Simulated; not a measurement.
# ZnCdS$_{2}$: strain energy, fitted

ZnCdS$_{2}$, P3m1, a = 4.006 Å, c = 6.624 Å. The structure is a Materials Project entry; whether it is the stable form wasn't checked. The program: PBE, PAW, 420 eV, Γ-centred 12×12×4 mesh on 4 atoms, Gaussian smearing 0.02 eV; no spin polarisation. Series: shear of c along a, cell held, atoms relaxed; x is the strain in per cent (engineering shear). y is the free energy over the unstrained cell, V0 = 23.017 Å³/atom. Symmetry makes y even in x.

| x (%) | y (meV/atom) |
| --- | --- |
| 0.0 | 0.00 |
| 2.0 | 0.56 |
| 4.0 | 2.24 |
| 6.0 | 5.04 |
| 8.0 | 8.92 |
| 12.0 | ? |

Task: Fit y = c2 x² + c4 x⁴ to the other rows, turn c2 into a modulus, and predict the missing energy.

Result: Least squares on the rows shown. y = 0.14055 x² − 1.8199×10⁻⁵ x⁴. In eV per unit strain² c2 is 1.405; this is the shear stiffness (E = ½ C V0 γ²): 2 × 1.405 × 160.2 / (23.017) = 19.6 GPa. At x = 12.0 the fit asked for gives 19.86 meV/atom. The run gave 19.88 meV/atom, so the fit is 0.02 meV/atom too low, a small miss on the scale of the series. The form still works here, 50 % of the fitted range beyond its end.

Cost: 6 runs of about 21 core-minutes in all, on Arm Neoverse V1 (shared hosts).